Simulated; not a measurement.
The system is Al2O3.

```xyz
10
Lattice="4.4335 -2.8699 0.0000 4.4335 2.8699 0.0000 -2.1886 0.0000 4.6579" Properties=species:S:1:pos:R:3 pbc="T T T"
Al    6.4838    0.5316    1.9514
Al    0.1946   -0.5316    2.7064
Al    5.3895   -0.5316    4.2804
Al    1.2889    0.5316    0.3775
O     1.7649   -0.6086    1.6533
O     3.8863   -2.6251    1.1645
O     6.0078   -0.6086    0.6756
O     4.9135    0.6086    3.0045
O     2.7921    2.6251    3.4934
O     0.6706    0.6086    3.9822
```

The cell comes from a database or a generator and needn't be the stable form of this composition.

Base run:

```yaml
Program: an electronic-structure code
Functional: r2SCAN
Potentials_or_basis: built-in PAW
Cutoff: "500 eV (not typed: the program's choice for these potentials)"
k_mesh: 6 × 6 × 6
Occupations: fermi-dirac, width 0.05 eV
Spin: no spin polarisation
```

Its results: band gap on the k mesh 5.25 eV, direct; pressure -4.6 GPa; largest force 0.225 eV/Å.

Problem. The run is repeated on the same cell with these changes: functional from r2SCAN to LDA; cutoff from 500 eV (not typed: the program's choice for these potentials) to 420 eV (not typed: the program's choice for these potentials). What comes out?

Solution. Band gap on the k mesh 4.42 eV, direct; pressure -7.3 GPa; largest force 0.373 eV/Å.

r2SCAN gives the wider gap, since meta-GGAs in the generalised Kohn-Sham scheme recover part of the derivative discontinuity.

Caveats: the PAW data sets come from PBE, with cores solved anew for the run's functional, which leaves a small shift of forces and pressure.

Wall time of the runs with 10 atoms in the input: LDA band structure, 16 s; r2SCAN band structure, 26 s. They ran on 4 threads of Arm Neoverse V1. Launch command: `dft run input.yaml --threads 4 --pin off --max-ram 11264MiB --backend cpu --events-out ev --progress --plain --runs-dir out`. Each time covers all that its run computed. The hosts were shared, and the program was a development build.
